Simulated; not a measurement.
## All-electron card of MgSe

```yaml
crystal:
  lattice:
    - [4.22147, 0.00000, 0.00000]
    - [-2.11073, 3.65590, 0.00000]
    - [0.00000, 0.00000, 6.81672]
  atoms:
    - { symbol: Mg, position: [0.66667, 0.33333, 0.49831] }
    - { symbol: Mg, position: [0.33333, 0.66667, 0.99831] }
    - { symbol: Se, position: [0.66667, 0.33333, 0.87669] }
    - { symbol: Se, position: [0.33333, 0.66667, 0.37669] }
```

Atom numbers follow the list: Mg1, Mg2, Se3, Se4.

Conventional cell: a = 4.221 Å, b = 4.221 Å, c = 6.817 Å, α = 90.00°, β = 90.00°, γ = 120.00°. Mg (atom 1) is surrounded by 4 Se at 2.57 to 2.58 Å. Se (atom 3) has 4 Mg at 2.57 to 2.58 Å as nearest neighbours.

Structure from Materials Project entry mp-1018040 (possibly hypothetical), not relaxed further.

All numbers are computed: DFT, PBE, all-electron LAPW, scalar-relativistic; DFT, PBE, PAW with the program's default frozen-core files, scalar-relativistic; DFT, PBE, all-electron PAW with datasets made for the crystal, scalar-relativistic.

For LAPW: a Γ-centred 7×7×4 k mesh, Fermi–Dirac smearing of 0.01 eV, basis error target 0.5 meV/atom, no spin polarisation. PAW takes a cutoff of 420 eV at this cell. The crystal-made all-electron datasets (AE datasets) take a cutoff of 160 eV at this cell. The runs share mesh, smearing and spin set-up. Values come from LAPW unless marked.

- Löwdin charges (with 0.26 e of the cell spilling out of the atomic basis, so their sizes and signs hang on that basis): Mg1 1.39, Se3 -1.26 e
- Largest force: 0.011 eV/Å on Mg1
- Pressure at this cell: 1.13 GPa
- Volume per atom: 26.30 Å³

(1) Give the computed value. Band gap.

(2) Bader charges (from the PAW run): what does the calculation give?

(3) Give the computed value. Field gradients Vzz (crystal-made datasets).

Answers

(1) 2.66 eV, direct at Γ.

(2) Mg1 +1.60, Se3 -1.60 e.

(3) Mg1 0.09 (η = 0.00), Se3 -0.10 (η = 0.00) in 10²¹ V/m².

Cost: 3 timed runs behind this (inputs of 4 atoms) took 24 to 73 s of wall time each, on one thread of Arm Neoverse V1. Launch command: `dft run input.yaml --threads 1 --pin off --max-ram 4096MiB --backend cpu --events-out ev --progress --plain --runs-dir out`. The hosts were shared with other jobs. The program was a development build.
